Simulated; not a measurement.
Starting structure of a cell relaxation (symmetry kept):

```cif
data_structure
_symmetry_space_group_name_H-M 'Fm-3m'
_symmetry_Int_Tables_number 225
_cell_length_a 7.8299
_cell_length_b 7.8299
_cell_length_c 7.8299
_cell_angle_alpha 90.000
_cell_angle_beta 90.000
_cell_angle_gamma 90.000
_cell_volume 480.02
loop_
_atom_site_label
_atom_site_type_symbol
_atom_site_symmetry_multiplicity
_atom_site_Wyckoff_symbol
_atom_site_fract_x
_atom_site_fract_y
_atom_site_fract_z
_atom_site_occupancy
K1 K 8 c 0.25000 0.25000 0.75000 1
Li1 Li 4 b 0.50000 0.00000 0.00000 1
Al1 Al 4 a 0.00000 0.00000 0.00000 1
H1 H 24 e 0.22856 0.00000 0.00000 1
```

The calculation used DFT PBE, scalar-relativistic, plane waves, PAW.

Cutoff 420 eV; k points 6×6×6 on the computed 10-atom cell (Γ-centred); Gaussian smearing, width 0.02 eV; no spin polarisation.

Question: What does it relax to?

Answer: The volume is unchanged to within 0.01 Å³/atom to 12.00 Å³/atom, and the energy changes by under 0.1 meV/atom. Final structure:
```cif
data_structure
_symmetry_space_group_name_H-M 'Fm-3m'
_symmetry_Int_Tables_number 225
_cell_length_a 7.8299
_cell_length_b 7.8299
_cell_length_c 7.8299
_cell_angle_alpha 90.000
_cell_angle_beta 90.000
_cell_angle_gamma 90.000
_cell_volume 480.02
loop_
_atom_site_label
_atom_site_type_symbol
_atom_site_symmetry_multiplicity
_atom_site_Wyckoff_symbol
_atom_site_fract_x
_atom_site_fract_y
_atom_site_fract_z
_atom_site_occupancy
K1 K 8 c 0.25000 0.25000 0.75000 1
Li1 Li 4 b 0.50000 0.00000 0.00000 1
Al1 Al 4 a 0.00000 0.00000 0.00000 1
H1 H 24 e 0.22856 0.00000 0.00000 1
```

Cost: a run of the PBE cell relaxation behind this (10 atoms in its input) took 3.1 s of wall time on 2 threads of Arm Neoverse V2, with a peak memory of 0.39 GiB. Launch command: `dft run input.yaml --threads 2 --pin off --max-ram 5120MiB --backend cpu --events-out ev --progress --plain --runs-dir out`. The host was shared with other jobs. The program was a development build.
